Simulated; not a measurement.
The system is YbSe.

```
Yb Se
1.0
     0.00000    2.93350    2.93350
     2.93350    0.00000    2.93350
     2.93350    2.93350    0.00000
Yb Se
1 1
Cartesian
  0.0000 0.0000 0.0000
  2.9335 2.9335 2.9335
```

Base run:

* Program: an electronic-structure code
* Functional: LDA
* Potentials or basis: all-electron LAPW, scalar-relativistic
* Cutoff: 247 eV (chosen from the basis error)
* Basis error allowed: 0.001 eV/atom
* k mesh: 8 × 8 × 8
* Occupations: fermi-dirac, width 0.05 eV
* Spin: collinear spin, ferromagnetic start
* Starting moments: [1.0, 0.0] μB

Its results: pressure -5.8 GPa; net moment 0.00 μB per cell.

Task: The run is repeated on the same cell with these changes: functional from LDA to r2SCAN. What comes out?

Result: Pressure -1.2 GPa; net moment 0.00 μB per cell.

Caveats: an open f shell can end in a state above the lowest; the starting moments weren't kept.

Wall times with 2 atoms in the input: LDA band structure, 38 s; r2SCAN band structure, 53 s. They ran on 2 threads of Arm Neoverse V1. Each time covers all that its run computed. The hosts were shared, so the times are rough. The program was a development build.
